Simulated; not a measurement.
**Several inputs for CaP2H2O7**

Cell: an entry of the Crystallography Open Database (COD), ions relaxed with PBE at fixed cell.

Space group C2/c (No. 15); a = 7.3276, b = 8.1282, c = 9.7632 Å, β = 101.24°.

```csv
site,Wyckoff,site symmetry,x,y,z
Ca,4a,-1,0.0000,0.0000,0.0000
H,8f,1,0.2879,0.2054,0.3484
P,8f,1,0.6647,0.8862,0.1889
O11,8f,1,0.7570,0.0247,0.1236
O15,8f,1,0.8087,0.8267,0.3249
O19,8f,1,0.5909,0.7425,0.0999
O23,4e,2,0.5000,0.9771,0.2500
```

One atom of each set is listed; the run and its k-mesh use a cell of 24 atoms with edges of 5.47, 5.47, 9.76 Å.

Reference run. Computed with an electronic-structure code: DFT, PBE, plane waves and PAW, scalar-relativistic, 420 eV cutoff, Γ-centred 4×4×3 k-points, Fermi–Dirac smearing 0.02 eV.

It gives V_zz (10²¹ V/m²) O23 12.69 (η 0.54), P -5.44 (η 0.80), Ca -3.31 (η 0.96), among others. Each of these runs changes the input as listed (caps on SCF iterations aside):

A. scf.eigensolver.kind: not typed → davidson; scf.initial_density.chi_scale: not typed → 0.0
B. total_charge: not typed → -1
C. basis.ecutwfc: not typed → 450 eV

Problem. Which of these changes matter for the gradients?

Solution. 

| run | O23 V_zz (η) | P V_zz (η) | Ca V_zz (η) | largest change of a gradient tensor, all atoms | note |
| --- | --- | --- | --- | --- | --- |
| A | 12.69 (0.54) | -5.44 (0.80) | -3.31 (0.96) | 0.00 | converged |
| B | 12.61 (0.52) | -5.39 (0.80) | -3.30 (0.97) | 0.33 | converged; cell charge -1 on a uniform background; no gap left; odd number of electrons without spin polarisation |
| C | 12.71 (0.54) | -5.45 (0.80) | -3.31 (0.97) | 0.02 | converged |

Run B moves them most, on O19 (V_zz from 8.46 to 8.13).

Timing: 4 timed runs behind this (inputs of 24 atoms) took 28 s to 2.1 min of wall time each, on one thread of Intel Xeon 6975P-C (Granite Rapids). Launch command: `dft run input.yaml --threads 1 --pin off --max-ram 3072MiB --backend cpu --events-out ev --progress --plain --runs-dir out`. The hosts were shared with other jobs. The program was a development build.
